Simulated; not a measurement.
AlP: single point with PBE

Crystal: AlP.

```
P Al
1.0
     0.00000    2.72550    2.72550
     2.72550    0.00000    2.72550
     2.72550    2.72550    0.00000
P Al
1 1
Direct
  0.76755 0.74862 0.73092
  0.00388 0.99124 0.99849
```

The cell isn't the ideal one: atoms moved at random, drawn with an rms of 0.05 Å.

| Property | Result |
| --- | --- |
| Program | unnamed code |
| Task | single point |
| Functional | PBE |
| Potentials or basis | all-electron LAPW, scalar-relativistic |
| Cutoff | 233 eV (chosen from the basis error) |
| Basis error allowed | 0.001 eV/atom |
| k mesh | 8 × 8 × 8 |
| Occupations | fermi-dirac, width 0.05 eV |
| Spin | no spin polarisation |

* Pressure: 2.8 GPa
* Largest force: 0.698 eV/Å
* Band gap on the k mesh: 1.39 eV, indirect (least direct gap 3.18 eV)
* Loewdin charges: P -0.31; Al +0.37 e

Forces in eV/Å, atoms in the order of the input:
```
P    0.309  0.162 -0.605
Al  -0.309 -0.162  0.605
```

Stress tensor (GPa, compression positive):
```
 2.88  2.05 -0.51
 2.05  2.92 -1.04
-0.51 -1.04  2.74
```

Levels at points of the mesh, in eV from the valence-band top:
```tsv
k point	band 9	band 10	band 11	band 12	band 13	band 14	band 15	band 16
(0.00, 0.00, 0.00)	-11.70	-0.36	-0.14	0.00	3.18	4.35	4.39	4.48
(0.00, 0.00, -0.50)	-9.97	-5.85	-0.95	-0.81	2.71	4.64	4.81	8.15
(0.00, -0.50, 0.00)	-10.03	-5.65	-1.08	-0.81	2.65	4.47	4.78	8.11
(0.00, -0.50, -0.50)	-9.34	-5.49	-2.31	-2.23	1.40	2.31	10.94	10.97
(-0.50, 0.00, 0.00)	-10.04	-5.60	-1.08	-0.86	2.64	4.48	4.73	8.10
(-0.50, 0.00, -0.50)	-9.34	-5.49	-2.28	-2.26	1.40	2.30	10.95	10.97
(-0.50, -0.50, 0.00)	-9.34	-5.48	-2.36	-2.19	1.39	2.32	10.92	10.97
(-0.50, -0.50, -0.50)	-10.00	-5.74	-1.05	-0.78	2.67	4.50	4.84	8.12
```

Wall time 39 s on 1 thread of Arm Neoverse V2 (shared host), peak memory 0.47 GiB.

A k mesh can miss the band edges.
